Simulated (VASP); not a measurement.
Runs of VASP 6.6.1 on Ca3PbO. It takes space group Pm-3m (No. 221, cubic). The conventional cell has a = 4.847 Å, b = 4.847 Å, c = 4.847 Å, α = 90.00°, β = 90.00°, γ = 90.00°. Around Pb (site symmetry m-3m) lie 12 Ca at 3.43 Å. Around Ca (site symmetry 4/mmm) lie 2 O at 2.42 Å. Around O (site symmetry m-3m) lie 6 Ca at 2.42 Å. 

| task | level | cell | cutoff (eV) | smearing | gap on the mesh (eV) | pressure (GPa) | relaxed volume (Å³/atom) |
| --- | --- | --- | --- | --- | --- | --- | --- |
| single point | PBE | as given | 520 | gaussian 0.013 eV | none | (b) | - |
| relaxation of cell and atoms | vdW-DF | relaxed | 600 | fermi-dirac 0.05 eV | none | 0.0 | 23.78 |
| relaxation of cell and atoms | optB86b-vdW | relaxed | 600 | fermi-dirac 0.05 eV | none | 0.0 | 22.39 |
| relaxation of cell and atoms | optPBE-vdW | relaxed | 600 | fermi-dirac 0.05 eV | none | 0.0 | 23.04 |
| relaxation of cell and atoms | vdW-DF2 | relaxed | 600 | fermi-dirac 0.05 eV | none | 0.0 | (a) |

Alike in all rows: potentials or basis VASP PAW PBE potentials, release 64 (Pb_d, Ca_sv, O); no spin polarisation; k mesh 6 × 6 × 6.

Estimate the missing entries.

(a) 23.96; (b) 1.0.

Caveats: the PAW data sets were made with another functional, which shifts forces and pressure a little (some runs).

A k mesh can miss the band edges, and the runs leave out spin-orbit coupling on Pb.

A gap of «none» marks a metal or a gap under the smearing width.

Wall-clock times with 5 atoms in the input: PBE single point, 29 s; vdW-DF cell relaxation, 3.3 min; optB86b-vdW cell relaxation, 3.6 min; optPBE-vdW cell relaxation, 4.3 min; vdW-DF2 cell relaxation, 7.8 min. They ran on one MPI rank of Intel Xeon 6975P-C (Granite Rapids). Launch command: `mpirun -np 1 vasp_std > vasp.out`. The times give a sense of scale, and aren't a controlled comparison. The hosts were shared with other jobs, which can slow a run.
